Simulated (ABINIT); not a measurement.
Crystal: CSO.

```xyz
3
Lattice="3.2940 1.9018 2.0235 -3.2940 1.9018 2.0235 0.0000 -3.8036 2.0235" Properties=species:S:1:pos:R:3 pbc="T T T"
S     0.0000    0.0000    3.2842
O     0.0000    0.0000    6.0189
C     0.0000    0.0000    4.8425
```

The cell comes from a database or a generator and needn't be the stable form of this composition.

Base run:

* Program: ABINIT 10.8.3 (patched build)
* Functional: LDA
* Potentials or basis: PseudoDojo NC SR LDA v0.4.1 standard
* Cutoff: 1143 eV
* k mesh: 5 × 5 × 5
* Occupations: fermi-dirac, width 0.05 eV
* Spin: no spin polarisation

Its results: band gap on the k mesh 4.82 eV, indirect (least direct gap 4.96 eV); pressure -2.3 GPa; largest force 1.360 eV/Å.

Q: The run is repeated on the same cell with these changes: functional from LDA to PBEsol; potentials or basis from PseudoDojo NC SR LDA v0.4.1 standard to PseudoDojo NC SR PBEsol v0.4.1 standard; cutoff from 1143 eV to 1007 eV. What comes out?

A: Band gap on the k mesh 4.94 eV, indirect (least direct gap 5.06 eV); pressure -0.9 GPa; largest force 1.050 eV/Å.

Caveats: an odd mesh through Γ misses points on the zone boundary, where band edges often lie; forces of over 1 eV/Å show positions far from the minimum, so gaps and moduli don't describe the material at rest.

Wall time of the runs with 3 atoms in the input: LDA single point, 17 s; PBEsol single point, 18 s. They ran on 4 MPI ranks of Arm Neoverse V1. Launch command: `mpirun --bind-to none -np 4 abinit run.abi > log 2>&1`. The times give a sense of scale, and aren't a controlled comparison. The hosts were shared with other jobs.
